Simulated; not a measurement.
Relativity in InRh

```
CELL_PARAMETERS angstrom
3.19600 0.00000 0.00000
0.00000 3.19600 0.00000
0.00000 0.00000 3.19600
ATOMIC_POSITIONS crystal
In 0.50000 0.50000 0.50000
Rh 0.00000 0.00000 0.00000
```

Atoms are numbered in the order listed.

The geometry is COD entry 1539275, unchecked; take it as a test cell.

One fixed cell is solved with PBE by full-potential LAPW under different relativistic treatments. Pressure is positive in compression.

The runs use a Γ-centred 10×10×10 k mesh, Fermi–Dirac smearing of 0.03 eV, basis error target 1 meV/atom, no spin polarisation.

```csv
setting,P (GPa)
scalar-relativistic,6.40
non-relativistic,?
with spin–orbit coupling,6.37
"scalar-relativistic, point nuclei",6.40
```

**Question.** What belongs in the row "non-relativistic", column "P (GPa)"?

**Answer.** 11.93.

Run times: 4 timed runs behind this (inputs of 2 atoms) took 20 s to 4.1 min of wall time each, on one thread (processor not recorded). The program was a development build.
